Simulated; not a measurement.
# Ga2O3 (C2/m): a series of runs

Aim: see how the results for Ga2O3 move with the level of theory and the settings. Levels: PBE, LDA. Tasks: band structure, single point, equation of state.

All numbers are computed with an electronic-structure code; they aren't measurements. Logs are shortened: lines on timing, memory, paths and dates and some standing lists are left out, and cuts for length are marked.

## 1. The structure

It takes space group C2/m (No. 12, monoclinic). Conventional cell: a = 12.214 Å, b = 3.037 Å, c = 5.798 Å, α = 90.00°, β = 103.83°, γ = 90.00°. Ga (site symmetry m) is surrounded by 6 O at 1.94 to 2.07 Å. Around Ga (site symmetry m) lie 4 O at 1.83 to 1.86 Å. Around O (site symmetry m) lie 3 Ga at 1.83 to 1.94 Å. Around O (site symmetry m) lie 4 Ga at 1.86 to 2.07 Å. Around O (site symmetry m) lie 3 Ga at 1.83 to 1.94 Å.

## 2. Band structure, PBE

File input.yaml:

```yaml
crystal:
  lattice:
    - [6.107, -1.51855, 0.0]
    - [6.107, 1.51855, 0.0]
    - [-1.3859888959, 0.0, 5.630008738]
  atoms:
    - { symbol: Ga, position: [0.34134, 0.34134, 0.68598] }
    - { symbol: Ga, position: [0.65866, 0.65866, 0.31402] }
    - { symbol: Ga, position: [0.9095, 0.9095, 0.2054] }
    - { symbol: Ga, position: [0.0905, 0.0905, 0.7946] }
    - { symbol: O, position: [0.5041, 0.5041, 0.7434] }
    - { symbol: O, position: [0.4959, 0.4959, 0.2566] }
    - { symbol: O, position: [0.8267, 0.8267, 0.4368] }
    - { symbol: O, position: [0.1733, 0.1733, 0.5632] }
    - { symbol: O, position: [0.8355, 0.8355, 0.8902] }
    - { symbol: O, position: [0.1645, 0.1645, 0.1098] }
hamiltonian:
  xc: pbe
  pseudopotentials: { kind: paw }
kpoints:
  mp_grid: { grid: [9, 9, 5] }
  band_path:
    path:
      - [[0.0, 0.5, 0.0], [0.0, 0.0, 0.0], [0.0, 0.0, -0.5]]
      - [[0.0, 0.5, -0.5], [0.0, 0.0, 0.0], [-0.5, -0.5, 0.5]]
      - [[-0.5, 0.0, 0.5], [0.0, 0.0, 0.0], [-0.5, -0.5, 0.0]]
      - [[-0.5, 0.0, 0.0], [0.0, 0.0, 0.0]]
    npoints: 10
scf:
  occupations: { method: fermi_dirac, width: 0.05 }
  n_extra_bands: 25
output:
  forces: true
  stress: true
  eigenvalues: true
  fatbands: true
```

Potentials or basis: built-in PAW.

Started as:

```bash
$ dft run input.yaml --threads 2 --pin off --max-ram 5120MiB --backend cpu --events-out ev --progress --plain --runs-dir out
```

What it wrote:

```text
Warning: RAYON_NUM_THREADS=2 ignored (pool sized by the plan → 2); use --threads N
basis.fft_grid_basis auto: the FFT boxes are laid along the combinations [[1, -1, 0], [0, 1, 0], [0, 0, 1]] of the cell's own vectors, 3.037, 6.293 and 5.798 Å long. The dense box has 24×45×40 points. Along the cell's own vectors, as sized, it would have 45×45×40, 1.88 times as many. Of the 4 symmetry operations that the crystal satisfies within crystal.symmetry.tolerance (time reversal apart; of a slab, those that keep its plane) the dense box along the cell's own vectors carries 4, and the one as laid loses 2 of those. basis.fft_grid_basis: typed keeps the cell's own vectors: state it where this run's energies or levels are differenced outside the engine with another run's, or held beside a run that keeps those vectors.
scf.n_extra_bands = 25 over 44 filled bands (N_el = 88.0): the run solves 69 bands
Engine: dft, aarch64-unknown-linux-gnu
Pseudopotentials: kind: paw
Pseudopotential: Ga, paw, valence charge 13, recommended cutoff 420 eV (normal), Ga.paw
Pseudopotential: O, paw, valence charge 6, recommended cutoff 420 eV (normal), O.paw
Functional definition: PBE
  parameter kappa = 0.804
  parameter beta = 0.06672455060314922
  exchange = pbe_x(kappa = kappa, mu = beta*pi^2/3)
  correlation = pbe_c(beta = beta)
Crystal: 10 atoms, lattice volume = 104.423 Å³
Basis set: ecut = 420 eV, 2037 PW (Γ), FFT grids on a1−a2, a2, a3, exchange–correlation on 48×90×80 points (8 copies of the dense FFT grid, shifted against one another)
Bands: 69, of which v1, the nominal top of the filled ones, is band 44 counted from 1 (43 counted from 0)
Symmetry: 4 space group operations
Space group: C2/m (ITA 12), of the structure as read, at distance tolerance 4.7e-5 Å
k-points: 115 of 405
Non-local potential: Ga, projectors of the file, l = 0: 2, l = 1: 2, l = 2: 3, l = 3: 1
Non-local potential: O, projectors of the file, l = 0: 2, l = 1: 2, l = 2: 1
PAW form: soft (Blöchl's): semilocal exchange-correlation on the pseudo side does not see the compensation charge
PAW one-centre angular grid: Ga, 590 points (default); XC on 64 Gauss nodes
PAW one-centre angular grid: O, 110 points (default); XC on 64 Gauss nodes
Initial density: superposition of atomic densities (neutral atoms: chi_scale 0, normalization atom), corrected by the library's trained network
Initial wavefunctions: pseudopotential atomic-orbital guess
Functional: x = pbe(κ = 0.804, μ = 0.2195149727645171), c = pbe(β = 0.06672455060314922)
SCF iter   1: F=—  HF=-18539.970643 eV  |F-HF|=—  |Δ(HF+E_count)|=         —  Δρ=1.13e-3  dr2=4.58e-4  ethr=1.77e-3  ⟨swp⟩=5.2  Hψ=30128  notcnv=0  defer=348
preconditioner: auto → Resta (q_TF=auto, 2.652 Å⁻¹)  ε∞=3.4  [insulator: Δε(μ)=2.438 eV  Ē_g=21.928 eV  σ=0.050 eV  W_gap=1.00  n_scr=34 (ndim 8)  ℏωp=34.1 eV  f_vac=0.014  D(μ)=0.00/eV (n_scr^D=0)  ε∞_Penn≈3.4]
SCF iter   2: F=—  HF=-18539.972125 eV  |F-HF|=—  |Δ(HF+E_count)|=   1.48e-3  Δρ=5.85e-4  dr2=1.27e-4  ethr=5.21e-7  ⟨swp⟩=2.7  Hψ=14506  notcnv=0  defer=1102
SCF iter   3: F=—  HF=-18539.972550 eV  |F-HF|=—  |Δ(HF+E_count)|=   4.25e-4  Δρ=2.51e-4  dr2=4.70e-5  ethr=1.44e-7  ⟨swp⟩=2.0  Hψ=10753  notcnv=0  defer=1102
SCF iter   4: F=—  HF=-18539.972662 eV  |F-HF|=—  |Δ(HF+E_count)|=   1.12e-4  Δρ=5.34e-5  dr2=2.79e-6  ethr=5.34e-8  ⟨swp⟩=2.0  Hψ=9998  notcnv=0  defer=1102
SCF iter   5: F=—  HF=-18539.972665 eV  |F-HF|=—  |Δ(HF+E_count)|=   2.31e-6  Δρ=2.38e-5  dr2=4.76e-7  ethr=3.17e-9  ⟨swp⟩=2.8  Hψ=11266  notcnv=0  defer=1102
SCF iter   6: F=—  HF=-18539.972665 eV  |F-HF|=—  |Δ(HF+E_count)|=   6.72e-7  Δρ=1.27e-5  dr2=1.24e-7  ethr=1.14e-10  ⟨swp⟩=9.6  Hψ=41856  notcnv=0
SCF iter   7: F=-18539.972665 eV  HF=-18539.972665 eV  |F-HF|=6.41e-9  |Δ(HF+E_count)|=   2.75e-8  Δρ=3.14e-6  dr2=6.58e-9  ethr=1.14e-10  ⟨swp⟩=4.0  Hψ=23137  notcnv=0
SCF 1 converged in 7 iterations: F = -18539.972665 eV  dr2 = 6.58e-9
NSCF: frozen V_eff on 74 k-points
SCF converged after 7 iterations
Free energy (F): -18539.972665 eV
Harris-Foulkes:  -18539.972665 eV  (|F-HF|=6.41e-9)
Internal energy: -18539.972665 eV  (E = F + TS)
E sigma→0 (E₀):  -18539.972665 eV
Fermi energy:    9.535439 eV
--- Per-component energies (eV) ---
  E_band       = -89.158979
  E_kinetic    = 1522.894597
  E_local      = -9088.643890  (includes V_loc(G=0)·N_el)
  E_nonlocal   = 2021.716705
  E_hartree    = 4084.862873
  E_xc         = -713.438017
  E_vxc        = -791.509849  (∫ρ·V_xc dr)
  E_paw        = -8942.605683  (= ΣΔE_a)
  E_vpaw       = -1923.357695  (= ΣTr[D̂ρ^β])
  E_aug_tail   = 0.014339  (compensation charges beyond the density's cutoff)
  E_ewald      = -7424.773589
  E_smearing   = -0.000000  (= −TS)
  E_closure    = 0.000000  (closes the sum)
  Σ components = -18539.972665   (vs F -18539.972665, Δ=0.00e0)
--- Forces (eV/Å), atoms counted from 1 ---
  atom   1  Ga     0.01988840     0.00000000    -0.06643826
  atom   2  Ga    -0.01988840    -0.00000000     0.06643826
  atom   3  Ga    -0.10733194     0.00000000    -0.06173297
  atom   4  Ga     0.10733194    -0.00000000     0.06173297
  atom   5  O     -0.16696674     0.00000000    -0.05259996
  atom   6  O      0.16696674    -0.00000000     0.05259996
  atom   7  O      0.01605044    -0.00000000     0.05313811
  atom   8  O     -0.01605044     0.00000000    -0.05313811
  atom   9  O     -0.20485572    -0.00000000     0.07720023
  atom  10  O      0.20485572     0.00000000    -0.07720023
  max |Σ_I F_I| component: 0.00e0 eV/Å
--- Stress (GPa, compression-positive) ---
        9.365515       0.000000       0.147129
        0.000000      10.228447      -0.000000
        0.147125      -0.000000       9.073129
  P = ⅓ Tr σ = 9.5557 GPa (95.557 kbar)
--- Band table (eV; the first three rows and the last of 115) ---
  k-point 0: bands = ["-10.7150", "-9.5591", "-9.5265", "-9.4051", "-8.9307", "-8.9203", "-4.7122", "-4.6824", "-4.6768", "-4.6227", "-4.4978", "-4.4901", "-4.4827", "-4.4730", "-4.4171", "-4.2855", "-4.2822", "-4.2752", "-4.2433", "-4.2333", "-4.2080", "-4.2075", "-4.1506", "-4.0603", "-3.9067", "-3.8631", "1.2199", "2.3053", "3.4780", "4.0576", "4.6967", "5.5612", "5.6538", "6.0199", "6.2570", "6.3337", "6.5941", "6.6368", "7.2634", "7.5498", "7.5685", "7.7502", "7.9402", "8.2031", "10.6584", "13.9670", "14.9982", "15.0288", "16.0494", "17.0020", "17.6539", "17.7370", "19.5284", "20.6427", "20.9307", "21.1605", "21.1655", "21.5725", "21.7842", "22.0300", "23.1593", "23.2269", "24.2947", "24.6479", "25.5973", "26.3991", "26.8482", "27.4382", "27.5432"]
  k-point 1: bands = ["-10.6438", "-9.6934", "-9.5365", "-9.3415", "-8.9889", "-8.8785", "-4.7008", "-4.6837", "-4.6779", "-4.6208", "-4.5658", "-4.5028", "-4.4786", "-4.4577", "-4.4086", "-4.2970", "-4.2895", "-4.2830", "-4.2734", "-4.2201", "-4.2059", "-4.1954", "-4.1493", "-4.0322", "-3.9975", "-3.7154", "1.3969", "2.4892", "3.2708", "4.0953", "4.7792", "5.5555", "5.8162", "5.9255", "6.2055", "6.2387", "6.4521", "6.6377", "7.0789", "7.4947", "7.5807", "7.6392", "7.8317", "7.9716", "11.3097", "14.1288", "14.8298", "15.1546", "15.8910", "16.9768", "17.4476", "18.0419", "19.8588", "20.7187", "20.8851", "20.9037", "21.2264", "21.6857", "21.9947", "22.3139", "23.0091", "23.5645", "24.0330", "24.4184", "25.2972", "26.5013", "26.5411", "27.3874", "27.6404"]
  k-point 2: bands = ["-10.4788", "-9.9290", "-9.5484", "-9.2643", "-9.0264", "-8.8775", "-4.6852", "-4.6800", "-4.6753", "-4.6356", "-4.6079", "-4.5643", "-4.4561", "-4.4250", "-4.4111", "-4.3245", "-4.3206", "-4.2912", "-4.2660", "-4.2388", "-4.2039", "-4.1596", "-4.1476", "-4.0591", "-3.9914", "-3.5910", "1.8886", "2.5515", "3.1036", "3.9994", "5.0130", "5.5388", "5.6477", "5.9952", "6.1478", "6.2300", "6.3465", "6.6717", "6.7657", "6.9070", "7.5974", "7.6064", "7.7204", "7.9291", "12.4948", "13.6428", "14.9209", "15.4041", "15.9779", "16.2793", "17.9975", "18.1868", "20.0488", "20.1097", "20.7318", "21.5266", "21.5592", "22.2944", "22.3464", "22.5612", "22.6358", "23.4114", "23.9498", "24.3546", "24.4164", "25.9907", "26.8464", "27.4987", "27.9417"]
  k-point 114: bands = ["-10.2313", "-9.8777", "-9.6579", "-9.2938", "-9.0792", "-8.8303", "-4.7037", "-4.6801", "-4.6377", "-4.6323", "-4.5833", "-4.5713", "-4.4761", "-4.4472", "-4.4180", "-4.3870", "-4.3520", "-4.3426", "-4.2675", "-4.2504", "-4.2079", "-4.1828", "-4.1540", "-4.0849", "-3.6026", "-3.3996", "2.3230", "2.6993", "3.2191", "3.6823", "4.5350", "4.7868", "5.2513", "5.4158", "5.6612", "5.8473", "6.2644", "6.7127", "7.1403", "7.1804", "7.4657", "7.6627", "7.7058", "8.2206", "13.5761", "14.0533", "14.6175", "15.1719", "15.6582", "16.4784", "18.1948", "18.5908", "19.8190", "20.1811", "20.8711", "21.0932", "21.2968", "21.5152", "21.9744", "22.3955", "23.1362", "23.4560", "24.0274", "24.3422", "25.6026", "26.1854", "26.6087", "27.5255", "28.2959"]
```

It took 36 s on 2 threads of Arm Neoverse V2, shared host; peak memory 0.81 GiB.

What came out:

- Free energy: -18539.9727 eV
- Pressure: 9.6 GPa
- Largest force: 0.219 eV/Å
- Band gap on the k mesh: 2.44 eV, indirect (least direct gap 2.46 eV)
- Band gap along the path: 2.44 eV, indirect (least direct gap 2.46 eV)

Forces on the atoms (eV/Å):
```
Ga   0.020  0.000 -0.066
Ga  -0.020  0.000  0.066
Ga  -0.107  0.000 -0.062
Ga   0.107  0.000  0.062
O   -0.167  0.000 -0.053
O    0.167  0.000  0.053
O    0.016  0.000  0.053
O   -0.016  0.000 -0.053
O   -0.205  0.000  0.077
O    0.205  0.000 -0.077
```

Levels at the corners of the path, in eV from the valence-band top:
```
point  band 40  band 41  band 42  band 43  band 44  band 45  band 46  band 47  band 48  band 49
    X    -1.28    -0.74    -0.71    -0.45    -0.12     5.71     6.58     7.28     7.55     8.09
    Γ    -0.67    -0.65    -0.47    -0.28    -0.01     2.44     5.75     6.78     6.81     7.83
    Y    -1.40    -0.64    -0.62    -0.48    -0.30     4.82     4.94     6.78     7.28     7.82
    L    -1.23    -1.10    -1.04    -0.73    -0.64     6.96     7.00     7.89     8.08     8.52
    Γ    -0.67    -0.65    -0.47    -0.28    -0.01     2.44     5.75     6.78     6.81     7.83
    Z    -0.69    -0.62    -0.59    -0.58     0.00     5.23     5.36     6.30     6.59     7.04
    N    -1.23    -1.10    -1.04    -0.73    -0.64     6.96     7.00     7.89     8.08     8.52
    Γ    -0.67    -0.65    -0.47    -0.28    -0.01     2.44     5.75     6.78     6.81     7.83
    M    -1.07    -0.66    -0.65    -0.41    -0.15     4.61     4.86     5.89     6.63     8.04
    R    -1.28    -0.74    -0.71    -0.45    -0.12     5.71     6.58     7.28     7.55     8.09
    Γ    -0.67    -0.65    -0.47    -0.28    -0.01     2.44     5.75     6.78     6.81     7.83
```

Caveat: the pressure holds a Pulay correction of +0.8 GPa for the finite cutoff. A hybrid or GW would open this gap; PBE tends to underestimate it.

[end of part 1 of 2]
